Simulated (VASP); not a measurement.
# InP (P6_3mc) in VASP: single point with PBE

Aim: the single point of InP with PBE.

All numbers are computed with VASP 6.6.1; they aren't measurements. Logs are shortened: lines on timing, memory, paths and dates and some standing lists are left out, and cuts for length are marked.

## 1. The crystal as given

Symmetry: P6_3mc, No. 186, hexagonal system. Conventional cell: a = 4.168 Å, b = 4.168 Å, c = 6.840 Å, α = 90.00°, β = 90.00°, γ = 120.00°. In (site symmetry 3m) is surrounded by 4 P at 2.55 to 2.56 Å. P (site symmetry 3m) has 4 In at 2.55 to 2.56 Å as nearest neighbours.

Measurements of this composition are mostly on another form, of space group No. 216.

## 2. Single point, PBE, non-collinear spin, zero start, spin-orbit coupling

INCAR reads:

```
  ALGO = Normal
  EDIFF = 1E-6
  ENCUT = 520
  GGA = PE
  GGA_COMPAT = False
  ISIF = 2
  ISMEAR = -1
  LASPH = True
  LCHARG = False
  LORBIT = 11
  LORBMOM = True
  LREAL = False
  LSORBIT = True
  LWAVE = False
  MAGMOM = 0 0 0 0 0 0 0 0 0 0 0 0
  NBANDS = 50
  NELM = 150
  PREC = Accurate
  SIGMA = 0.1
```

KPOINTS reads:

```
k-points
0
Gamma
  5 5 3
```

POSCAR reads:

```
InP
1.0
    4.1681106533      0.0000000000      0.0000000000
   -2.0840553266      3.6096897115      0.0000000000
    0.0000000000      0.0000000000      6.8399900700
In P
2 2
Direct
    0.3333333333      0.6666666667      0.0001962500
    0.6666666667      0.3333333333      0.5001962500
    0.3333333333      0.6666666667      0.3748047500
    0.6666666667      0.3333333333      0.8748047500
```

Potentials or basis: VASP PAW PBE potentials, release 64 (In_d, P).

Launch:

```console
$ cat potpaw_PBE.64/In_d/POTCAR potpaw_PBE.64/P/POTCAR > POTCAR
$ mpirun -np 1 vasp_ncl > vasp.out
```

OUTCAR:

```text
EDIFF = 1E-6
   ENCUT = 520
   GGA = PE
   ISIF = 2
   ISMEAR = -1
   LASPH = True
   LORBIT = 11
   LREAL = False
   LSORBIT = True
   NELM = 150
   PREC = Accurate

 ion  position               nearest neighbor table
   1  0.333  0.667  0.000-   4 2.55   4 2.55   4 2.55   3 2.56
   2  0.667  0.333  0.500-   3 2.55   3 2.55   3 2.55   4 2.56
   3  0.333  0.667  0.375-   2 2.55   2 2.55   2 2.55   1 2.56
   4  0.667  0.333  0.875-   1 2.55   1 2.55   1 2.55   2 2.56

  LATTYP: Found a hexagonal cell.
 ALAT       =     4.1681106533
 C/A-ratio  =     1.6410289071

  Lattice vectors:

 A1 = (   4.1681106533,   0.0000000000,   0.0000000000)
 A2 = (  -2.0840553266,   3.6096897115,   0.0000000000)
 A3 = (   0.0000000000,   0.0000000000,   6.8399900700)

Analysis of symmetry for initial positions (statically):
=====================================================================
 Subroutine PRICEL returns:
 Original cell was already a primitive cell.

 Routine SETGRP: Setting up the symmetry group for a
 hexagonal supercell.

 Subroutine GETGRP returns: Found 12 space group operations
 (whereof  6 operations were pure point group operations)
 out of a pool of 24 trial point group operations.

The static configuration has the point symmetry C_3v.
 The point group associated with its full space group is C_6v.

Analysis of symmetry for dynamics (positions and initial velocities):
=====================================================================
 Subroutine PRICEL returns:
 Original cell was already a primitive cell.

 Routine SETGRP: Setting up the symmetry group for a
 hexagonal supercell.

 Subroutine GETGRP returns: Found 12 space group operations
 (whereof  6 operations were pure point group operations)
 out of a pool of 24 trial point group operations.

The dynamic configuration has the point symmetry C_3v.
 The point group associated with its full space group is C_6v.

Analysis of structural, dynamic, and magnetic symmetry:
=====================================================================
 Subroutine PRICEL returns:
 Original cell was already a primitive cell.

 Routine SETGRP: Setting up the symmetry group for a
 hexagonal supercell.

 Subroutine GETGRP returns: Found 12 space group operations
 (whereof  6 operations were pure point group operations)
 out of a pool of 24 trial point group operations.

The overall configuration has the point symmetry C_3v.
 The point group associated with its full space group is C_6v.

 Subroutine INISYM returns: Found 12 space group operations
 (whereof  6 operations are pure point group operations),
 and found     1 'primitive' translations

----------------------------------------------------------------------------------------

                                     Primitive cell

  volume of cell :     102.9117

  direct lattice vectors                    reciprocal lattice vectors
     4.168110653  0.000000000  0.000000000     0.239916855  0.138516061  0.000000000
    -2.084055327  3.609689712  0.000000000     0.000000000  0.277032122  0.000000000
     0.000000000  0.000000000  6.839990070     0.000000000  0.000000000  0.146199043

  length of vectors
     4.168110653  4.168110653  6.839990070     0.277032122  0.277032122  0.146199043

  position of ions in fractional coordinates (direct lattice)
     0.333333333  0.666666667  0.000196250
     0.666666667  0.333333333  0.500196250
     0.333333333  0.666666667  0.374804750
     0.666666667  0.333333333  0.874804750

  ion indices of the primitive-cell ions
   primitive index   ion index
                 1           1
                 2           2
                 3           3
                 4           4

[... 103 lines left out ...]
 number of electron      36.0000001 magnetization      -0.0000000      0.0000000     -0.0000000

 Free energy of the ion-electron system (eV)
  ---------------------------------------------------
  ext. energy  EPLUGINS =         0.00000000
  ---------------------------------------------------
  free energy    TOTEN  =       -16.80978020 eV

  energy without entropy =      -16.80824163  energy(sigma->0) =      -16.80901091

 E-fermi :   5.3849     XC(G=0):  -9.1747

 val. band max:        5.0316928293   @ k =   0.0000   0.0000   0.0000
 cond. band min:       5.6551343557   @ k =   0.0000   0.0000   0.0000
 fundamental gap:      0.6234415264
 Fermi energy:         5.3848917585

 k-point     1 :       0.0000    0.0000    0.0000
  band No.  band energies     occupation
      1      -9.6703      1.00000
      2      -9.6703      1.00000
      3      -9.6513      1.00000
      4      -9.6513      1.00000
      5      -9.6485      1.00000
      6      -9.6485      1.00000
[... 754 lines left out ...]
     47      11.3860      0.00000
     48      11.4283      0.00000
 [bands above 48 left out]

------------------------ aborting loop because EDIFF is reached ----------------------------------------

  FORCE on cell =-STRESS in cart. coord.  units (eV):
  Direction    XX          YY          ZZ          XY          YZ          ZX
  --------------------------------------------------------------------------------------
  -------------------------------------------------------------------------------------
  Total        1.1128086      1.1128086      1.0354497      0.0000000      0.0000000      0.0000000
  in kB       17.3247300     17.3247300     16.1203700      0.0000000      0.0000000      0.0000000
  external PRESSURE =      16.9232767 kB  Pullay stress =       0.0000000 kB

 VOLUME and BASIS-vectors are now :
 -----------------------------------------------------------------------------
  energy-cutoff  :      520.00
  volume of cell :      102.91
      direct lattice vectors                 reciprocal lattice vectors
     4.168110653  0.000000000  0.000000000     0.239916855  0.138516061  0.000000000
    -2.084055327  3.609689712  0.000000000     0.000000000  0.277032122  0.000000000
     0.000000000  0.000000000  6.839990070     0.000000000  0.000000000  0.146199043

 POSITION                                       TOTAL-FORCE (eV/Angst)
 -----------------------------------------------------------------------------------
     -0.00000      2.40646      0.00134         0.000000     -0.000000      0.007047
      2.08406      1.20323      3.42134        -0.000000      0.000000      0.007047
     -0.00000      2.40646      2.56366        -0.000000      0.000000     -0.007047
      2.08406      1.20323      5.98366         0.000000     -0.000000     -0.007047
 -----------------------------------------------------------------------------------
    total drift:                               -0.000000      0.000000      0.000258

  FREE ENERGIE OF THE ION-ELECTRON SYSTEM (eV)
  ---------------------------------------------------
  free  energy   TOTEN  =       -16.8097802014 eV

  energy  without entropy=      -16.8082416272  energy(sigma->0) =      -16.80901091

 orbital moment (x)

 # of ion     p       d       tot
 ----------------------------------------
  1         0.000   0.000   0.000
  2        -0.000  -0.000  -0.000
  3         0.000   0.000   0.000
  4        -0.000   0.000  -0.000
 ----------------------------------------
            0.000   0.000   0.000

 orbital moment (y)

 # of ion     p       d       tot
 ----------------------------------------
  1         0.000   0.000   0.000
  2        -0.000  -0.000  -0.000
  3        -0.000   0.000  -0.000
  4        -0.000   0.000  -0.000
 ----------------------------------------
            0.000  -0.000   0.000

 orbital moment (z)

 # of ion     p       d       tot
 ----------------------------------------
  1         0.000   0.000   0.000
  2         0.000   0.000   0.000
  3         0.000   0.000   0.000
  4         0.000   0.000   0.000
 ----------------------------------------
            0.000   0.000   0.000

 Spin-Orbit-Coupling matrix elements

 Ion:    1  E_soc:     -0.0709423
 l=   1
     0.0000000    -0.0053159    -0.0053935
    -0.0053159     0.0000000    -0.0053159
    -0.0053935    -0.0053159     0.0000000
 l=   2
     0.0000000    -0.0012880     0.0000000    -0.0012880    -0.0052165
    -0.0012880     0.0000000    -0.0039014    -0.0012744    -0.0012880
     0.0000000    -0.0039014     0.0000000    -0.0039014     0.0000000
    -0.0012880    -0.0012744    -0.0039014     0.0000000    -0.0012880
    -0.0052165    -0.0012880     0.0000000    -0.0012880     0.0000000
 l=   3
     0.0000000     0.0000000     0.0000000     0.0000000     0.0000000     0.0000000     0.0000000
     0.0000000     0.0000000     0.0000000     0.0000000     0.0000000     0.0000000     0.0000000
     0.0000000     0.0000000     0.0000000     0.0000000     0.0000000     0.0000000     0.0000000
     0.0000000     0.0000000     0.0000000     0.0000000     0.0000000     0.0000000     0.0000000
[... 49 lines left out ...]
 l=   2
     0.0000000     0.0000000     0.0000000     0.0000000     0.0000000
     0.0000000     0.0000000     0.0000000     0.0000000     0.0000000
     0.0000000     0.0000000     0.0000000     0.0000000     0.0000000
     0.0000000     0.0000000     0.0000000     0.0000000     0.0000000
     0.0000000     0.0000000     0.0000000     0.0000000     0.0000000
 l=   3
     0.0000000     0.0000000     0.0000000     0.0000000     0.0000000     0.0000000     0.0000000
     0.0000000     0.0000000     0.0000000     0.0000000     0.0000000     0.0000000     0.0000000
     0.0000000     0.0000000     0.0000000     0.0000000     0.0000000     0.0000000     0.0000000
     0.0000000     0.0000000     0.0000000     0.0000000     0.0000000     0.0000000     0.0000000
     0.0000000     0.0000000     0.0000000     0.0000000     0.0000000     0.0000000     0.0000000
     0.0000000     0.0000000     0.0000000     0.0000000     0.0000000     0.0000000     0.0000000
     0.0000000     0.0000000     0.0000000     0.0000000     0.0000000     0.0000000     0.0000000

 total charge

# of ion       s       p       d       tot
------------------------------------------
    1        0.821   0.746   9.898  11.466
    2        0.821   0.746   9.898  11.466
    3        1.028   1.490   0.000   2.518
    4        1.028   1.490   0.000   2.518
--------------------------------------------------
tot          3.699   4.472  19.797  27.968

 magnetization (x)

# of ion       s       p       d       tot
------------------------------------------
    1       -0.000   0.000   0.000  -0.000
    2        0.000   0.000  -0.000   0.000
    3        0.000   0.000   0.000   0.000
    4        0.000  -0.000   0.000  -0.000
--------------------------------------------------
tot          0.000   0.000   0.000   0.000

 magnetization (y)

# of ion       s       p       d       tot
------------------------------------------
    1       -0.000   0.000   0.000   0.000
    2        0.000   0.000   0.000   0.000
    3       -0.000   0.000   0.000  -0.000
    4       -0.000   0.000   0.000  -0.000
--------------------------------------------------
tot         -0.000   0.000   0.000   0.000

 magnetization (z)

# of ion       s       p       d       tot
------------------------------------------
    1       -0.000  -0.000   0.000  -0.000
    2        0.000  -0.000   0.000  -0.000
    3       -0.000  -0.000   0.000  -0.000
    4        0.000  -0.000   0.000  -0.000
--------------------------------------------------
tot         -0.000  -0.000   0.000  -0.000
```

It took 5.4 min on 1 thread of Intel Xeon Platinum 8375C at 2.90GHz (Ice Lake), shared host; peak memory 0.48 GiB.

What came out:

```
Free energy                                           : -16.8098 eV
Pressure                                              : 1.7 GPa
Largest force                                         : 0.007 eV/Å
Net moment                                            : 0.00 μB per cell
Valence electrons inside the program's atomic spheres : In 11.47; P 2.52
```

Forces on the atoms (eV/Å):
```
In   0.000  0.000  0.007
In   0.000  0.000  0.007
P    0.000  0.000 -0.007
P    0.000  0.000 -0.007
```

Moments on the atoms (μB; x, y, z):
```
In  0.00 0.00 0.00
In  0.00 0.00 0.00
P   0.00 0.00 0.00
P   0.00 0.00 0.00
```
